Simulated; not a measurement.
Crystal: Sr2CuO3.

```
Sr Cu O
1.0
    -1.74250    1.95600    6.34400
     1.74250   -1.95600    6.34400
     1.74250    1.95600   -6.34400
Sr Cu O
2 1 3
Direct
  0.85240 0.35240 0.50000
  0.14760 0.64760 0.50000
  0.50000 0.00000 0.50000
  0.00000 0.00000 0.00000
  0.65400 0.15400 0.50000
  0.34600 0.84600 0.50000
```

Base run:

* Program: an electronic-structure code
* Functional: PBEsol
* Potentials or basis: all-electron LAPW, scalar-relativistic
* Cutoff: 438 eV
* Density cutoff: 1751 eV
* Basis error allowed: 0.001 eV/atom
* k mesh: 10 × 10 × 10
* Occupations: fermi-dirac, width 0.05 eV
* Spin: no spin polarisation

Its results: pressure -2.1 GPa; largest force 0.163 eV/Å.

**Question.** The run is repeated on the same cell with these changes: functional from PBEsol to r2SCAN; basis error allowed from 0.001 eV/atom to 0.002 eV/atom. What comes out?

**Answer.** Pressure 0.1 GPa; largest force 0.130 eV/Å.

Caveats: an odd number of electrons without spin polarisation forces a metal; a magnetic or distorted state may lie lower; the run has no spin polarisation.

Not every run made on this cell is shown here.

Wall times with 6 atoms in the input: PBEsol single point, 2.4 min on 4 threads of Arm Neoverse V2; r2SCAN band structure, 3.9 min on 4 threads of Intel Xeon at 2.5 GHz (Skylake/Cascade Lake). The times give a sense of scale, and aren't a controlled comparison. The hosts were shared, so the times are rough. The program was a development build.
